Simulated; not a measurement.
Input of a run:

Contents of input.yaml:

```yaml
crystal:
  lattice:
    - [0.0, 3.9635, 3.9635]
    - [3.9635, 0.0, 3.9635]
    - [3.9635, 3.9635, 0.0]
  atoms:
    - { symbol: Pb, position: [0.75, 0.75, 0.75] }
    - { symbol: Pb, position: [0.5, 0.5, 0.5] }
    - { symbol: Au, position: [0.125, 0.625, 0.125] }
    - { symbol: Au, position: [0.125, 0.125, 0.625] }
    - { symbol: Au, position: [0.625, 0.125, 0.125] }
    - { symbol: Au, position: [0.125, 0.125, 0.125] }
hamiltonian:
  xc: r2scan
  pseudopotentials: { kind: paw }
kpoints:
  mp_grid: { grid: [5, 5, 5] }
  band_path:
    path:
      - [[0.0, 0.0, 0.0], [0.5, 0.0, 0.5], [0.5, 0.25, 0.75], [0.375, 0.375, 0.75], [0.0, 0.0, 0.0], [0.5, 0.5, 0.5], [0.625, 0.25, 0.625], [0.5, 0.25, 0.75], [0.5, 0.5, 0.5], [0.375, 0.375, 0.75]]
      - [[0.625, 0.25, 0.625], [0.5, 0.0, 0.5]]
    npoints: 14
scf:
  occupations: { method: fermi_dirac, width: 0.05 }
  n_extra_bands: 15
output:
  forces: true
  stress: true
  eigenvalues: true
  fatbands: true
  write_density: true
  write_potential: true
  elf: true
  volumetric_format: npy
```

Potentials or basis: built-in PAW.

The run is started by

```console
$ dft run input.yaml --threads 2 --pin off --max-ram 5632MiB --backend cpu --events-out ev --progress --plain --runs-dir out
```

Task: Predict the band gap along the path.

Result: None (metal or under the smearing width).

Task: What does it give for the pressure?

Result: 4.7 GPa.

Levels at the corners of the path, in eV from the Fermi level:
```tsv
point	band 49	band 50	band 51	band 52	band 53	band 54	band 55	band 56
Γ	-1.51	-0.80	-0.80	-0.80	0.66	1.56	1.56	1.56
X	-3.09	-3.09	-0.83	-0.83	3.10	3.10	4.49	4.49
W	-2.62	-2.62	-0.06	-0.06	0.83	0.83	4.84	4.84
K	-2.83	-2.73	-0.79	-0.09	1.64	1.92	3.68	3.93
Γ	-1.51	-0.80	-0.80	-0.80	0.66	1.56	1.56	1.56
L	-2.00	-1.51	-0.89	-0.89	1.56	1.56	2.00	4.11
U	-2.83	-2.73	-0.79	-0.09	1.64	1.92	3.68	3.93
W	-2.62	-2.62	-0.06	-0.06	0.83	0.83	4.84	4.84
L	-2.00	-1.51	-0.89	-0.89	1.56	1.56	2.00	4.11
K	-2.83	-2.73	-0.79	-0.09	1.64	1.92	3.68	3.93
U	-2.83	-2.73	-0.79	-0.09	1.64	1.92	3.68	3.93
X	-3.09	-3.09	-0.83	-0.83	3.10	3.10	4.49	4.49
```

Caveat: spin-orbit coupling is left out, which moves the levels of the heavy elements; the PAW data sets come from PBE, with cores solved anew for the run's functional, which leaves a small shift of forces and pressure.

A run of the r2SCAN band structure behind this (6 atoms in its input) took 24 s of wall time on 2 threads of Intel Xeon 6975P-C (Granite Rapids), with a peak memory of 1.2 GiB. The host was shared, so the time is rough. The program was a development build.
